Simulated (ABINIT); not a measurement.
Input of an ABINIT 10.8.3 (patched build) run:

File run.abi:

```
# Datasets: ground state, then fixed potential
ndtset 2

# Pseudopotentials
pp_dirpath "./"
pseudos "Rh.upf, Al.upf"

# Structure
acell 5.626324053 5.626324053 5.626324053
rprim
     1.0000000000     0.0000000000     0.0000000000
     0.0000000000     1.0000000000     0.0000000000
     0.0000000000     0.0000000000     1.0000000000
ntypat 2
znucl 45 13
natom 2
typat 1 2
xcart
     1.4886612350     1.4886612350     1.4886612350
     0.0000000000     0.0000000000     0.0000000000 Angstrom

# Plane-wave basis
ecut 44.0

# Exchange and correlation
ixc -116133

# Bands and occupations
occopt 3
tsmear 0.05 eV

# SCF cycle
nstep 100

# Output
iomode 3
prtwf 0
prteig 0
prtebands 0
prtden1 1
prtvha1 1
prtvclmb1 1
prtpot1 1
prtelf1 1

# Dataset 1
kptopt1 1
ngkpt1 9 9 9
nshiftk1 1
shiftk1 0.0 0.0 0.0
nband1 14
tolvrs1 1.0e-10

# Dataset 2: bands along G-X-M-G-R-X
iscf2 -2
getden2 1
nband2 20
nbdbuf2 4
tolwfr2 1.0e-11
kptopt2 -5
ndivsm2 5
prteig2 1
kptbounds2
     0.0000000000     0.0000000000     0.0000000000
     0.0000000000     0.5000000000     0.0000000000
     0.5000000000     0.5000000000     0.0000000000
     0.0000000000     0.0000000000     0.0000000000
     0.5000000000     0.5000000000     0.5000000000
     0.0000000000     0.5000000000     0.0000000000
```

Potentials or basis: PseudoDojo NC SR PBEsol v0.4.1 standard.

Command:

```bash
$ abinit run.abi > log 2>&1
```

**Question.** What does it give for the band gap on the k mesh?

**Answer.** None (metal or under the smearing width).

**Question.** What does it give for the pressure?

**Answer.** -1.2 GPa.

Levels at the corners of the path, in eV from the Fermi level:
| point | band 8 | band 9 | band 10 | band 11 | band 12 | band 13 |
| --- | --- | --- | --- | --- | --- | --- |
| Γ | -1.63 | -1.63 | -1.63 | 5.12 | 5.12 | 5.12 |
| X | -3.15 | -3.15 | -1.42 | 0.35 | 6.77 | 10.05 |
| M | -2.79 | -2.49 | -2.49 | -0.47 | 3.53 | 4.49 |
| Γ | -1.63 | -1.63 | -1.63 | 5.12 | 5.12 | 5.12 |
| R | -0.40 | -0.40 | 1.86 | 2.90 | 2.90 | 2.90 |
| X | -3.15 | -3.15 | -1.42 | 0.35 | 6.77 | 10.05 |

Time and hardware: the PBEsol band structure behind this (2 atoms in its input) took 53 s on one thread of Arm Neoverse V2. The host was shared, so the time is rough.
